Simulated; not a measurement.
Does relaxation matter for the field gradients of ZrO2?

Start: a refined structure from the COD.

```
Zr O
1.0
     3.59610    0.00000    0.00000
     0.00000    3.59610    0.00000
     0.00000    0.00000    5.17700
Zr O
2 4
Direct
  0.00000 0.00000 0.00000
  0.50000 0.50000 0.50000
  0.00000 0.50000 0.20300
  0.00000 0.50000 0.70300
  0.50000 0.00000 0.29700
  0.50000 0.00000 0.79700
```

Sites (sets of like atoms) are named by element and the number of their first atom in this list.

The numbers come from a DFT calculation (PBE, plane waves and PAW, scalar-relativistic, 420 eV cutoff, Γ-centred 8×8×6 k-points, Fermi–Dirac smearing 0.02 eV).

The largest force at the start is 0.041 eV/Å. Relaxing the ions at fixed cell moves them by 0.009 Å at most (atom 3, O) and 0.008 Å rms.

```
site  atom  moved (Å)   first shell before    first shell after  V_zz before (10²¹ V/m²)  η before
  Zr     1      0.000   8 O at 2.08–2.37 Å   8 O at 2.08–2.37 Å                     4.81      0.00
   O     3      0.009  4 Zr at 2.08–2.37 Å  4 Zr at 2.08–2.37 Å                     0.89      0.13
```

Q: How do the gradients change?

A: 

```csv
site,atom,V_zz after,η after,change of V_zz
Zr,1,5.23,0.00,+0.42
O,3,0.92,0.03,+0.03
```

The largest change of V_zz is on Zr, from 4.81 to 5.23. In per cent, |V_zz| changes by +9 on Zr, +4 on O (all sites that start above 0.5).

Without spin–orbit coupling (the program notes it for Zr) the gradients can shift by some per cent, and by up to a factor of two, as the program warns.
Before: At this cell the PBE pressure is 5 GPa, so with PBE the cell would grow if it were relaxed.
After: At this cell the PBE pressure is 6 GPa, so with PBE the cell would grow if it were relaxed.

Cost: of two timed runs behind this (inputs of 6 atoms), the shorter took 5.7 s of wall time and the longer 12 s, on one thread of Intel Xeon 6975P-C (Granite Rapids). Launch command: `dft run input.yaml --threads 1 --pin off --max-ram 3072MiB --backend cpu --events-out ev --progress --plain --runs-dir out`. The hosts were shared, and the program was a development build.
